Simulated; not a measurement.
Crystal: VClO.

```
V Cl O
1.0
     3.30000    0.00000    0.00000
     0.00000    3.78000    0.00000
     0.00000    0.00000    7.91000
V Cl O
2 2 2
Direct
  0.50000 0.00000 0.88520
  0.00000 0.50000 0.11480
  0.00000 0.00000 0.67210
  0.50000 0.50000 0.32790
  0.00000 0.00000 0.04580
  0.50000 0.50000 0.95420
```

| Quantity | Value |
| --- | --- |
| Program | unnamed code |
| Task | single point |
| Functional | PBE |
| Potentials or basis | built-in PAW |
| Cutoff | 420 eV (not typed: the program's choice for these potentials) |
| k mesh | 8 × 7 × 4 |
| Occupations | fermi-dirac, width 0.05 eV |
| Spin | collinear spin, ferromagnetic start |
| Starting moments | [2.0, 2.0, 0.0, 0.0, 0.0, 0.0] μB |

On this cell: pressure 1.8 GPa; largest force 0.191 eV/Å; net moment 4.00 μB per cell; site moments V +1.51; Cl -0.00; O -0.02 μB; band gap on the k mesh none (metal or under the smearing width).

The same run follows on a disturbed copy (atoms moved at random, drawn with an rms of 0.05 Å):

```
V Cl O
1.0
     3.30000    0.00000    0.00000
     0.00000    3.78000    0.00000
     0.00000    0.00000    7.91000
V Cl O
2 2 2
Direct
  0.50080 0.99325 0.88143
  0.99863 0.50383 0.10683
  0.99283 0.00217 0.66854
  0.49264 0.49501 0.33010
  0.98768 0.99073 0.04936
  0.52994 0.50373 0.95453
```

Question: What does the disturbed cell give?

Answer: The energy (extrapolated to zero smearing) moves by +18.0 meV/atom; pressure 1.8 GPa; largest force 1.193 eV/Å; net moment 4.00 μB per cell; site moments V +1.55, +1.41; Cl -0.00; O -0.02 μB; band gap on the k mesh none (metal or under the smearing width).

Forces on the atoms (eV/Å):
```
V   -0.222  0.239  0.053
V    0.441 -0.370  1.010
Cl   0.113 -0.007  0.115
Cl   0.155  0.002 -0.531
O    0.448  0.632 -0.096
O   -0.935 -0.496 -0.552
```

Stress tensor (GPa, compression positive):
```
 2.28  0.05  1.97
 0.05  2.30 -0.19
 1.97 -0.19  0.68
```

Caveats: semilocal functionals often make such compounds metallic where correlation or magnetic order opens a gap, which also shifts bond lengths.

Timing: of two timed runs behind this (PBE single point; inputs of 6 atoms), the shorter took 19 s of wall time and the longer 93 s, on 2 threads of Arm Neoverse V1. Launch command: `dft run input.yaml --threads 2 --pin off --max-ram 5120MiB --backend cpu --events-out ev --progress --plain --runs-dir out`. The hosts were shared with other jobs. The program was a development build.
